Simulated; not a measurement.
# Sr$_{3}$AsN (Pm-3m) under several functionals

Plane-wave DFT with scalar-relativistic PAW potentials. The same structure was relaxed (cell and atoms, symmetry kept) in separate runs at each level. Whether it is the stable form of this composition wasn't checked. No spin polarisation.

```csv
level,cutoff (eV),k mesh,V (Å³/atom),a (Å),gap (eV),B0 (GPa)
LDA,420,8×8×8,24.751,4.983,0.28,–
PBE+D3(BJ),420,8×8×8,25.794,5.052,0.43,–
r2SCAN,500,6×6×6,26.319,5.086,0.80,52
PBE,420,8×8×8,26.736,5.113,0.45,–
```

Problem. Where does PBEsol (420 eV, k mesh 8×8×8) fall?

Solution. V (Å³/atom) 25.626, a (Å) 5.041, gap (eV) 0.38. Its volume is between those of LDA and PBE+D3(BJ). The usual order of volumes, LDA < PBEsol < PBE, holds here (24.751, 25.626, 26.736 Å³/atom). As a rule LDA overbinds; PBEsol, built on the gradient expansion of slowly varying densities, lies between LDA and PBE; PBE's stronger gradient term for exchange weakens bonds. Adding D3 to PBE changes the volume by -3.5 %; the term is attractive, so it pulls cells in. In ionic crystals its C6 for cations, set by coordination number and not by charge, is often too large, so it can pull in too far. r2SCAN lies 1.6 % under PBE in volume. Each gap belongs to its own cell, so it mixes the functional's effect with that of the volume; gaps are the least found on the k mesh or on a band path.

Time and hardware: 9 of the runs behind this (inputs of 5 atoms) took 4.7 to 49 s of wall time each (median 15 s), on 1 to 4 threads of Arm Neoverse V1 or Arm Neoverse V2 (where recorded). Among them: r2SCAN single point (4 runs), 4.7 to 5.4 s each on one thread; LDA cell relaxation, 49 s on one thread. This isn't a like-for-like benchmark. Some hosts were shared, and the program was a development build.
